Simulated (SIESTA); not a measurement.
Crystal: LaN.

```
CELL_PARAMETERS angstrom
4.45848 0.00000 0.00000
0.00000 4.45848 0.00000
0.00000 0.00000 3.75611
ATOMIC_POSITIONS crystal
La 0.00000 0.50000 0.73851
La 0.50000 0.00000 0.26149
N 0.00000 0.00000 0.00000
N 0.50000 0.50000 0.00000
```

The cell comes from a database or a generator and needn't be the stable form of this composition.

Base run:

```yaml
Program: SIESTA 5.4.2
Functional: BLYP
Potentials_or_basis: PseudoDojo 0.4 standard (PBE files)
Basis: DZP (energy shift 0.003 Ry; two zetas on semicore shells)
Grid_cutoff: 800 Ry
Energy_shift: 0.003 Ry
k_mesh: 6 × 6 × 7
Occupations: fermi-dirac, width 0.05 eV
Spin: no spin polarisation
```

Its results: band gap on the k mesh 1.20 eV, indirect (least direct gap 1.42 eV); pressure 13.3 GPa; largest force 0.871 eV/Å.

Question: The run is repeated on the same cell with these changes: functional from BLYP to LDA; potentials or basis from PseudoDojo 0.4 standard (PBE files) to PseudoDojo 0.4 standard (PBE and LDA files). What comes out?

Answer: Band gap on the k mesh 1.04 eV, indirect (least direct gap 1.26 eV); pressure 1.4 GPa; largest force 0.492 eV/Å.

Caveats: the potentials were made for another functional, which shifts forces and pressure; spin-orbit coupling is left out, which moves the levels of the heavy elements; the basis of atomic orbitals isn't converged, which shifts pressures, moduli and gaps.

A k mesh can miss the band edges.

Not every run made on this cell is shown here.

Wall time of the runs with 4 atoms in the input: LDA band structure, 2.5 min on one thread of Arm Neoverse V1; BLYP band structure, 6.1 min on one thread of Intel Xeon at 2.5 GHz (Skylake/Cascade Lake). Launch command: `siesta < LaN.fdf > LaN.out 2>&1`. This isn't a like-for-like benchmark. The hosts were shared with other jobs, which can slow a run.
